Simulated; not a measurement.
Crystal: W.

```
CELL_PARAMETERS angstrom
2.80966 0.00000 0.00000
0.00000 4.86387 0.00000
0.00000 0.00000 4.92370
ATOMIC_POSITIONS crystal
W 0.79317 0.93684 0.75000
W 0.20683 0.43684 0.75000
W 0.20683 0.06316 0.25000
W 0.79317 0.56316 0.25000
```

This isn't the form of W at room conditions, which is bcc.

Base run:

```yaml
Program: an electronic-structure code
Functional: r2SCAN
Potentials_or_basis: all-electron LAPW, scalar-relativistic
Cutoff: 276 eV
Density_cutoff: 1103 eV
Basis_error_allowed: 0.002 eV/atom
k_mesh: 9 × 6 × 6
Occupations: fermi-dirac, width 0.05 eV
Spin: no spin polarisation
```

Its results: pressure -6.9 GPa; largest force 0.150 eV/Å.

Problem. After a change of settings the same cell gave: pressure -15.7 GPa; largest force 0.120 eV/Å. Which change was it?
A. functional from r2SCAN to PBEsol; basis error allowed from 0.002 eV/atom to 0.001 eV/atom
B. functional from r2SCAN to LDA
C. functional from r2SCAN to PBEsol
D. functional from r2SCAN to PBEsol; potentials or basis from all-electron LAPW, scalar-relativistic to all-electron LAPW, inner shells corrected to Dirac's equation

Solution. B.

Not every run made on this cell is shown here.

Wall-clock times with 4 atoms in the input: LDA band structure, 1.7 min; r2SCAN band structure, 1.8 min; PBEsol band structure (4 runs), 40 s to 2.2 min each; PBEsol single point, 2.2 min. They ran on 2 threads of Arm Neoverse V1 or Arm Neoverse V2. Each time covers all that its run computed. The hosts were shared, and the program was a development build.
